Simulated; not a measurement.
Runs of the program on HgS. It takes space group F-43m (No. 216, cubic). The conventional cell has a = 5.852 Å, b = 5.852 Å, c = 5.852 Å, α = 90.00°, β = 90.00°, γ = 90.00°. Hg (site symmetry -43m) is surrounded by 4 S at 2.53 Å. S (site symmetry -43m) has 4 Hg at 2.53 Å as nearest neighbours. Measurements of this composition are mostly on another form, of space group No. 152.

```csv
task,spin,k mesh,smearing,gap on the mesh (eV),pressure (GPa)
single point,off,8 × 8 × 8,gaussian 0.05 eV,none,-1.3
single point,off,8 × 8 × 8,gaussian 0.02 eV,none,-1.3
single point,off,8 × 8 × 8,gaussian 0.1 eV,none,-1.3
density of states,"SOC, no magnetisation",6 × 6 × 6,gaussian 0.01 eV,(a),-2.0
```

Alike in all rows: level LDA; potentials or basis built-in PAW; cell as given; cutoff (eV) 420.

Question: Fill in the values left out.

Answer: (a) 0.11.

Caveats: the PAW data sets come from PBE, with cores solved anew for the run's functional, which leaves a small shift of forces and pressure.

A k mesh can miss the band edges, and rows without SOC leave out spin-orbit coupling on Hg.

A gap of «none» marks a metal or a gap under the smearing width.

Runs at the PBE level aren't shown here.

Cost: 4 timed runs behind this (inputs of 2 atoms) took 0.94 to 5.4 s of wall time each, on 2 threads of AMD EPYC 7R13 (Zen 3). Launch command: `dft run input.yaml --threads 2 --pin off --max-ram 5632MiB --backend cpu --events-out ev --progress --plain --runs-dir out`. The hosts were shared, and the program was a development build.
